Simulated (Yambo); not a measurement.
# ZnSe (Stilleite) (F-43m) in Yambo: a series of runs, part 3 of 3

Yambo 5.3.0. The steps go on from the part before.

## Step 5: Optical spectrum by the Bethe-Salpeter equation, PBE

Contents of bse12.in:

```
optics
bse
bss
rim_cut
em1s
RandQpts= 1000000
RandGvec= 50 RL
Chimod= "HARTREE"
% BndsRnXs
 1 | 58 |
%
NGsBlkXs= 5 Ry
% LongDrXs
 1 | 1 | 1 |
%
BSKmod= "SEX"
BSEmod= "retarded"
BSSmod= "d"
% BSEQptR
 1 | 1 |
%
% BSEBands
 15 | 21 |
%
BSENGexx= 30 Ry
BSENGBlk= 5 Ry
% BEnRange
 0 | 20 | eV
%
% BDmRange
 0.05 | 0.05 | eV
%
BEnSteps= 150
% BLongDir
 1 | 1 | 1 |
%
BSEprop= "abs"
WRbsWF
```

Contents of scf.in:

```
&CONTROL
  calculation = 'scf'
  prefix = 'pwscf'
  outdir = './tmp'
  pseudo_dir = './pseudo'
/
&SYSTEM
  ibrav = 0
  nat = 2
  ntyp = 2
  ecutwfc = 86
  nbnd = 26
  occupations = 'smearing'
  smearing = 'fd'
  degauss = 0.00367493
  force_symmorphic = .true.
/
&ELECTRONS
  conv_thr = 4d-10
  electron_maxstep = 120
  mixing_beta = 0.5
/
ATOMIC_SPECIES
Se    78.9710 Se.upf
Zn    65.3800 Zn.upf
CELL_PARAMETERS angstrom
   0.0000000000    2.8338000000    2.8338000000
   2.8338000000    0.0000000000    2.8338000000
   2.8338000000    2.8338000000    0.0000000000
ATOMIC_POSITIONS crystal
Se     0.7500000000    0.7500000000    0.7500000000
Zn     0.0000000000    0.0000000000    0.0000000000
K_POINTS automatic
8 8 8 0 0 0
```

Contents of nscf.in:

```
&CONTROL
  calculation = 'nscf'
  prefix = 'pwscf'
  outdir = './tmp'
  pseudo_dir = './pseudo'
/
&SYSTEM
  ibrav = 0
  nat = 2
  ntyp = 2
  ecutwfc = 86
  nbnd = 58
  occupations = 'fixed'
  force_symmorphic = .true.
/
&ELECTRONS
  conv_thr = 1d-08
  diago_full_acc = .true.
  diago_thr_init = 1d-06
/
ATOMIC_SPECIES
Se    78.9710 Se.upf
Zn    65.3800 Zn.upf
CELL_PARAMETERS angstrom
   0.0000000000    2.8338000000    2.8338000000
   2.8338000000    0.0000000000    2.8338000000
   2.8338000000    2.8338000000    0.0000000000
ATOMIC_POSITIONS crystal
Se     0.7500000000    0.7500000000    0.7500000000
Zn     0.0000000000    0.0000000000    0.0000000000
K_POINTS automatic
2 2 2 0 0 0
```

Potentials or basis: PseudoDojo 0.4.1 SR PBE standard.

Command:

```
> OMP_NUM_THREADS=1 pw.x -in scf.in > scf.out
> OMP_NUM_THREADS=1 pw.x -in nscf.in > nscf.out
> cd tmp/pwscf.save; p2y; mv SAVE ../..; cd ../..
> OMP_NUM_THREADS=1 yambo
> mkdir -p bse12; ln -s $PWD/bse11/ndb.em1s* bse12/
> mkdir -p bse12; ln -s $PWD/g0w00/ndb.RIM bse12/
> OMP_NUM_THREADS=1 yambo -F bse12.in -J bse12 -C bse12_out
> OMP_NUM_THREADS=1 ypp -J bse12 -C bse12_out -e s -b 1
```

Yambo's report:

```text
[... sections 02.01 to 02.04 as in the set-up run ...]

  [02.05] Energies & Occupations
  ==============================

  [X] === General ===
  [X] Electronic Temperature                        :  0.000000  0.000000 [eV K]
  [X] Bosonic    Temperature                        :  0.000000  0.000000 [eV K]
  [X] Finite Temperature mode                       : no
  [X] El. density                                   :  0.79098E+24 [cm-3]
  [X] Fermi Level                                   :  8.382804 [eV]

  [X] === Gaps and Widths ===
  [X] Conduction Band Min                           :  1.289484 [eV]
  [X] Valence Band Max                              :  0.000000 [eV]
  [X] Filled Bands                                  :  18
  [X] Empty Bands                                   :   19   58
  [X] Direct Gap                                    :  1.289484 [eV]
  [X] Direct Gap localized at k                     :  1
  [X] Indirect Gap                                  :  1.289484 [eV]
  [X] Indirect Gap between kpts                     :  1  1
  [X] Last valence band width                       :  2.180900 [eV]
  [X] 1st conduction band width                     :  1.704012 [eV]

 [03] Transferred momenta grid and indexing
 ==========================================

 IBZ Q-points                                      :  3
 BZ  Q-points                                      :   8

 K/Q-points units:
 rlu = crystal or reduced units; cc = cartesian coordinates; iku = interal k-units

 Q [1]          [rlu]:  0.000000  0.000000  0.000000
 Q [2]          [rlu]: -0.67283E-17 -0.67283E-17 -0.50000
 Q [3]          [rlu]:  0.12061E-16 -0.50000     -0.50000

 [04] Coloumb potential Random Integration (RIM)
 ===============================================

 Summary of Coulomb integrals for non-metallic bands |Q|[au] RIM/Bare

 Q [1] 0.100000E-4 0.995998 * Q [2] 0.508057 1.064860
 Q [3] 0.586654 1.063764

 [WARNING] [BS] User bands 15-21 break level degeneracy

 [05] Dipoles
 ============

[... 73 lines left out ...]
     wavefunctions                                    : Perdew, Burke & Ernzerhof(X)+Perdew, Burke & Ernzerhof(C)
     [K] Identifier                                   :   8224
     [K] Dimension                                    :   96
     [K] Bands                                        :  15  21
     [K] Exchange                                     : yes [res]
     [K] Correlation                                  : yes [res]
     [K] Kernel`s coupling                            : no
     [K] Exchange                                     : no [cpl]
     [K] Correlation                                  : no [cpl]
     [K] W interaction is bare                        : no
     [K] ALDA kernel in R-space                       : no
     [K] RL vectors                                   :   893 [exchange]
     [K] RL vectors                                   :   65 [correlation]
     [K] E/h energy range                             : -1.000000 -1.000000 [eV]
     [K] Coupling range                               :  100.0000  100.0000 [o/o]
     [W] Interaction is diagonal                      : no
     [W] Matrix size                                  :   65
     [W] Bands                                        :    1   58
     [W] e/h energy range                             : -1.000000 -1.000000 [eV]
     [W] Poles                                        :  100.0000 [o/o]
     [W] RL vectors in the sum                        :   4909
     [W] [r,Vnl] included                             : yes
     [W] Field direction                              :  0.577350E-5  0.577350E-5  0.577350E-5
     [W] Coulomb Cutoff                               : none
     [W] Hxc Kernel                                   : HARTREE
     [RIM] RL components                              :   51 [col]
     [RIM] Random points                              :  1000000 [col]
     [SOC] Perturbative SOC                           : no
     [K] Kernel long-range exchange                   : BAR

    [07.01.05.03] Wave-Function Phases
    ==================================

    [BSE] WF phases found       :  27.57937 [o/o]

   [07.01.06] BSE solver(s) @q1
   ============================

   [07.01.07] Diago Solver @q1
   ===========================

   [WR./bse12//ndb.BS_diago_Q1]----------------------------------------------------
    BS kernel          energies                      : Perdew, Burke & Ernzerhof(X)+Perdew, Burke & Ernzerhof(C)
    [K] Identifier                                   :   8224
    [K] Dimension                                    :   96
    [K] Bands                                        :  15  21
    [K] Exchange                                     : yes [res]
    [K] Correlation                                  : yes [res]
    [K] Kernel`s coupling                            : no
    [K] Exchange                                     : no [cpl]
    [K] Correlation                                  : no [cpl]
    [K] W interaction is bare                        : no
    [K] ALDA kernel in R-space                       : no
    [K] RL vectors                                   :   893 [exchange]
    [K] RL vectors                                   :   65 [correlation]
    [K] E/h energy range                             : -1.000000 -1.000000 [eV]
    [K] Coupling range                               :  100.0000  100.0000 [o/o]
    [W] Interaction is diagonal                      : no
    [W] Matrix size                                  :   65
    [W] Bands                                        :    1   58
    [W] e/h energy range                             : -1.000000 -1.000000 [eV]
    [W] Poles                                        :  100.0000 [o/o]
    [W] RL vectors in the sum                        :   4909
    [W] [r,Vnl] included                             : yes
    [W] Field direction                              :  0.577350E-5  0.577350E-5  0.577350E-5
    [W] Coulomb Cutoff                               : none
    [W] Hxc Kernel                                   : HARTREE
    [RIM] RL components                              :   51 [col]
    [RIM] Random points                              :  1000000 [col]
    [SOC] Perturbative SOC                           : no
    [K] Kernel long-range exchange                   : BAR
    [BSS] Eigenstates included                       : yes
    [BSS] Field direction                            :  0.577350E-5  0.577350E-5  0.577350E-5
    [BSS] Eigenstates computed                       :   96
    [BSS] Number of BSE matrices                     :  1
```

o-bse12.eps_q1_diago_bse:

```text
# Absorption @ Q(1):  0.577350269     0.577350269     0.577350269    [q->0 direction]
#
[... 52 lines left out ...]
#
        0.000000           0.000000           70.26827           0.000000           57.08036
        0.134228           0.563997           71.01116           0.364871           57.56210
        0.268456           1.214832           73.35081           0.778579           59.07009
        0.402685           2.075757           77.66456           1.307808           61.81469
        0.536913           3.374671           84.76558           2.068349           66.23547
        0.671141           5.628216           96.35988           3.301710           73.20916
[... 142 lines left out ...]
        19.86577           0.004372           0.203311           0.005395           0.011802
        20.00000           0.004270           0.214910           0.005273           0.026119
#
```

o-bse12.exc_qpt1_E_sorted:

```text
# [K] Identifier                                  :   8224
# [K] Dimension                                   :   96
# [K] Bands                                       :  15  21
# [K] Exchange                                    : yes [res]
# [K] Correlation                                 : yes [res]
# [K] Kernel`s coupling                           : no
# [K] Exchange                                    : no [cpl]
# [K] Correlation                                 : no [cpl]
[... 28 lines left out ...]
#
     1.21424143         1.00000000         1.00000000
     1.21481205        0.593266643         2.00000000
     1.21592528        0.404143293E-1      3.00000000
     3.28015107        0.319847368         4.00000000
     3.28167333        0.117806664         5.00000000
     3.28500648        0.252021281E-1      6.00000000
[... 35 lines left out ...]
     7.34124472        0.452340861E-6      42.0000000
     7.45345695        0.296823231E-2      43.0000000
[... 55 further lines ...]
```

Results:

| Quantity | Value |
| --- | --- |
| Band gap on the k mesh, mean-field level | 1.29 eV, direct |
| Exciton binding energy | 0.08 eV |
| Lowest exciton energy | 1.21 eV |
| Lowest bright exciton energy | 1.21 eV |

Dielectric function (along the field direction of the input):
| energy (eV) | real part | imaginary part |
| --- | --- | --- |
| 0.27 | 73.35 | 1.21 |
| 0.81 | 116.38 | 10.29 |
| 1.88 | -28.43 | 4.15 |
| 2.55 | 3.45 | 1.87 |
| 3.22 | 98.79 | 85.77 |
| 3.89 | -14.63 | 1.67 |
| 4.56 | -1.08 | 0.82 |
| 5.23 | 7.69 | 46.26 |
| 5.91 | -28.87 | 14.36 |
| 6.58 | -4.40 | 0.67 |
| 7.25 | 7.01 | 9.23 |
| 7.92 | -15.01 | 2.50 |
| 8.59 | -7.14 | 0.40 |
| 9.26 | -4.28 | 0.18 |
| 9.93 | -3.25 | 0.08 |
| 10.60 | -2.41 | 0.05 |
| 11.28 | -1.78 | 0.05 |
| 11.95 | -1.76 | 0.17 |
| 12.62 | -1.05 | 0.06 |
| 13.29 | -1.09 | 0.04 |
| 13.96 | -0.78 | 0.02 |
| 14.63 | -0.58 | 0.01 |
| 15.30 | -0.41 | 0.01 |
| 15.97 | -0.26 | 0.01 |
| 16.64 | -0.08 | 0.27 |
| 17.32 | -0.09 | 0.01 |
| 17.99 | 0.01 | 0.01 |
| 18.66 | 0.08 | 0.01 |
| 19.33 | 0.15 | 0.00 |
| 20.00 | 0.21 | 0.00 |

Lowest exciton energies (eV): 1.21, 1.21, 1.22, 3.28, 3.28, 3.29, 3.36, 3.37

Excitons:
| energy (eV) | strength (relative to the strongest) |
| --- | --- |
| 1.214 | 1 |
| 1.215 | 0.59 |
| 1.216 | 0.04 |
| 3.280 | 0.32 |
| 3.282 | 0.12 |
| 3.285 | 0.025 |
| 3.362 | 8.4e-07 |
| 3.373 | 9.7e-06 |
| 3.374 | 0.00038 |
| 3.429 | 8.7e-07 |
| 3.434 | 4e-06 |
| 5.092 | 2e-08 |

Caveat: the k mesh is coarse (spacing up to 0.96 Å⁻¹), so the values aren't converged; the transitions start from uncorrected Kohn-Sham levels, so peaks lie too low; exciton energies and binding change strongly with the k mesh and aren't converged on this one; spectra need much finer meshes, so this one isn't converged. A k mesh can miss the band edges.

Run time: the Yambo run behind this (2 atoms in its input) took 2.2 s of wall time on one thread of Arm Neoverse V1. The host was shared with other jobs, which can slow a run. The ground-state run before it isn't counted.
